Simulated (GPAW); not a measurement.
Ge in GPAW: the effect of target pressure

Crystal: Ge.

```
Ge
1.0
     0.00000    2.82891    2.82891
     2.82891    0.00000    2.82891
     2.82891    2.82891    0.00000
Ge
2
Direct
  0.75000 0.75000 0.75000
  0.50000 0.50000 0.50000
```

Alike in all runs:

* Program: GPAW 26.7.0
* Task: relaxation of cell and atoms
* Functional: PBEsol
* Potentials or basis: PAW data sets generated in the run's folder for this functional
* Cutoff: 600 eV
* Basis: pw
* k mesh: 8 × 8 × 8
* Occupations: fermi-dirac, width 0.05 eV
* Spin: no spin polarisation

Each run relaxes the cell or the atoms first.

```csv
target pressure,target pressure,relaxed volume (Å³/atom),gap on the mesh (eV)
0 GPa,-,22.95,none
2 GPa,2 GPa,22.31,0.18
5 GPa,5 GPa,21.55,0.30
10 GPa,10 GPa,?,?
20 GPa,20 GPa,19.04,0.20
30 GPa,30 GPa,17.97,0.09
```

Problem. What does the run with target pressure 10 GPa give?

Solution. Relaxed volume 20.54 Å³/atom; gap on the mesh 0.34 eV.

Worked out: In Murnaghan's law V^(-B') rises as a straight line in P. The other rows fit best with B' = 4.2, V0 = 22.93 Å³/atom and B0 = 71 GPa, which gives 20.52 Å³/atom at 10 GPa, against the run's 20.54.

Caveats: the real-space grid changes only in steps as the cell moves; the volume moved by over 15 % at a fixed basis, so the end points are rough (some runs).

A k mesh can miss the band edges.

A gap of «none» marks a metal or a gap under the smearing width.

Runs at the PBE level aren't shown here.

Run times: 6 timed runs behind this (PBEsol cell relaxation; inputs of 2 atoms) took 22 to 36 s of wall time each (median 29 s), on one thread of Arm Neoverse V2. The hosts were shared with other jobs.
